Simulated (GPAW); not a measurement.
Runs of GPAW 26.7.0 on CsI. It takes space group Pm-3m (No. 221, cubic). The conventional cell has a = 4.567 Å, b = 4.567 Å, c = 4.567 Å, α = 90.00°, β = 90.00°, γ = 90.00°. Cs (site symmetry m-3m) has 8 I at 3.95 Å as nearest neighbours. I (site symmetry m-3m) is surrounded by 8 Cs at 3.95 Å. 

```tsv
level	potentials or basis	eigensolver	gap on the mesh (eV)	pressure (GPa)	relaxed volume (Å³/atom)
RPBE	the program's PAW data sets (release 1.2.1) made for this functional, pw	-	3.67	0.0	(b)
SCAN	GPAW PAW data sets (gpaw-data 1.2.1), pw	-	(a)	0.0	48.37
revPBE	the program's PAW data sets (release 1.2.1) made for this functional, pw	-	3.71	0.0	55.99
BLYP	PAW data sets generated in the run's folder for this functional, pw	davidson	3.50	0.1	(c)
LDA	the program's PAW data sets (release 1.2.1) made for this functional, pw	-	3.87	-0.1	42.96
```

Alike in all rows: task relaxation of cell and atoms; no spin polarisation; cell relaxed; k mesh 5 × 5 × 5; cutoff (eV) 600; smearing fermi-dirac 0.05 eV.

Question: Fill in the values left out.

Answer: (a) 4.53; (b) 57.82; (c) 55.81.

Caveats: the real-space grid changes only in steps as the cell moves; spin-orbit coupling is left out, which moves the levels of the heavy elements; an odd mesh through Γ misses points on the zone boundary, where band edges often lie; the volume moved by over 15 % at a fixed basis, so the end points are rough (some runs); the PAW data sets were made with another functional, which shifts forces and pressure a little (some runs).

A k mesh can miss the band edges, and the runs leave out spin-orbit coupling on Cs, I.

Runs at the PBE level aren't shown here.

Wall-clock times with 2 atoms in the input: LDA cell relaxation, 22 s; BLYP cell relaxation, 29 s; revPBE cell relaxation, 30 s; RPBE cell relaxation, 38 s; SCAN cell relaxation, 1.7 min. They ran on one thread of Arm Neoverse V2. The times give a sense of scale, and aren't a controlled comparison. The hosts were shared with other jobs, which can slow a run.
